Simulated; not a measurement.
A (001) slab of TiO (C2/m (No. 12)), 12 planes, outer planes TiO (top) and TiO (bottom), with 20 atoms (Ti10O10) in a surface cell of A = 19.427 Å², as cut from the bulk:

```
CELL_PARAMETERS angstrom
4.16588 0.00000 0.00000
-2.08294 4.66346 0.00000
0.00000 0.00000 25.30906
ATOMIC_POSITIONS crystal
Ti 0.41172 0.82344 0.29634
O 0.89283 0.78566 0.30051
Ti 0.09335 0.18670 0.33486
O 0.29387 0.58775 0.36921
Ti 0.77498 0.54997 0.37339
Ti 0.49219 0.98439 0.40686
O 0.98259 0.96518 0.40792
O 0.68670 0.37341 0.44506
O 0.39082 0.78164 0.48220
Ti 0.88121 0.76243 0.48326
Ti 0.59842 0.19685 0.51674
O 0.07953 0.15907 0.52091
Ti 0.28005 0.56011 0.55526
O 0.48058 0.96115 0.58961
Ti 0.96169 0.92337 0.59379
Ti 0.67890 0.35779 0.62727
O 0.16929 0.33858 0.62832
O 0.87341 0.74681 0.66547
O 0.57752 0.15504 0.70261
Ti 0.06792 0.13583 0.70366
```

Computed with an electronic-structure code, DFT PBE, scalar-relativistic, plane waves, PAW. Plane waves to 420 eV, a k mesh through Γ of 9×8×1 on the computed 20-atom cell and Gaussian smearing (0.10 eV); no spin polarisation. The cell repeats along c with a dipole correction in the vacuum.

Against the same 20 atoms in the bulk, the slab as cut lies 5.591 eV higher and the relaxed slab 3.984 eV higher.

Q: Work out the surface energy before and after relaxation.

A: The slab has two faces, so γ = (E_slab − N·E_bulk)/(2A), the mean of both. As cut: 5.591/(2 × 19.427) = 0.1439 eV/Å², and 1 eV/Å² = 16.02 J/m², so γ = 2.31 J/m². Relaxed: 3.984/(2 × 19.427) = 0.1025 eV/Å² = 1.64 J/m². Relaxation recovers 29 % of the cost of cutting.

Q: What is the ideal work of this cut, per area?

A: Griffith's ideal work is 2γ: 4.61 J/m² if the new faces stay rigid, 3.29 J/m² if they relax. Other cuts parallel to this plane can cost less. One thickness was run, 12 planes, so γ can still shift with it.

Spin polarisation was left out, and a magnetic state may lie lower.

The reference crystal is a form of TiO, which isn't its usual structure.

Relaxation removes 29 % of the cost of cutting, a substantial share for an oxide with rock-salt-like Ti–O bonding. The cut breaks Ti–O bonds and leaves undercoordinated ions, which can strengthen their remaining bonds by shifting towards the slab. Ordered vacancies in the lattice probably give them extra room to do so.

Although both outer planes are TiO, the faces are not equivalent: the coordinates show a plane of Ti alone beneath one and a plane of O alone beneath the other. This stacking carries a dipole in a simple ionic picture, which the partly filled Ti 3d states can probably screen by moving charge towards the faces. The relaxed 1.64 J/m² therefore describes the pair and can't be assigned to either termination, whereas the work of separation needs only their sum and is free of that ambiguity. Neither value shows whether a reconstructed or non-stoichiometric face would be lower in energy.

Wall times, where recorded: PBE single point (2 runs, 10 to 20 atoms), 72 to 78 s each on 1 to 2 threads; PBE cell relaxation (10 atoms), 1.7 min on 2 threads; PBE relaxation (20 atoms), 8.4 min on 2 threads. They ran on various AMD EPYC and Intel Xeon processors. Launch command of the longest: `dft run input.yaml --threads 2 --pin off --max-ram 5120MiB --backend cpu --events-out ev --progress --plain --runs-dir out`. Each time covers all that its run computed. The hosts were shared, and the program was a development build.
